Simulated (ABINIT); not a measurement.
YN:

```
Y N
1.0
     0.00000    2.43850    2.43850
     2.43850    0.00000    2.43850
     2.43850    2.43850    0.00000
Y N
1 1
Cartesian
  0.0000 0.0000 0.0000
  2.4385 2.4385 2.4385
```

Program: ABINIT 10.8.3 (patched build). Alike in all runs: no spin polarisation; cell as given.

Task: Order these runs on this cell by their pressure, lowest first.
A. level LDA; potentials or basis JTH PAW LDA v2.0; k mesh 9 × 9 × 9; cutoff (eV) 707; smearing fermi-dirac 0.05 eV; fine-grid cutoff 1306.15 eV
B. level PBE0; potentials or basis PseudoDojo NC SR PBE v0.4.1 standard; k mesh 6 × 6 × 6; cutoff (eV) 952; smearing fixed; most SCF steps 60
C. level PBE; potentials or basis JTH PAW PBE v2.0; k mesh 9 × 9 × 9; cutoff (eV) 707; smearing fermi-dirac 0.05 eV; fine-grid cutoff 1306.15 eV
D. level PBEsol; potentials or basis JTH PAW PBE v2.0; k mesh 9 × 9 × 9; cutoff (eV) 707; smearing fermi-dirac 0.05 eV; fine-grid cutoff 1306.15 eV

Result: A (-6.1 GPa), D (-2.2 GPa), B (0.2 GPa), C (2.9 GPa).

Caveats: the PAW data sets were made with another functional, which shifts forces and pressure a little (some runs); the potentials were made for another functional, which shifts forces and pressure (some runs).

Not every run made on this cell is shown here.

Wall-clock times with 2 atoms in the input: LDA band structure, 56 s on one thread; PBE band structure, 63 s on one thread; PBEsol band structure, 66 s on one thread; PBE0 single point, 25 min on 8 MPI ranks. They ran on Arm Neoverse V2 or Intel Xeon Platinum 8259CL (Skylake/Cascade Lake). The times give a sense of scale, and aren't a controlled comparison. The hosts were shared with other jobs.
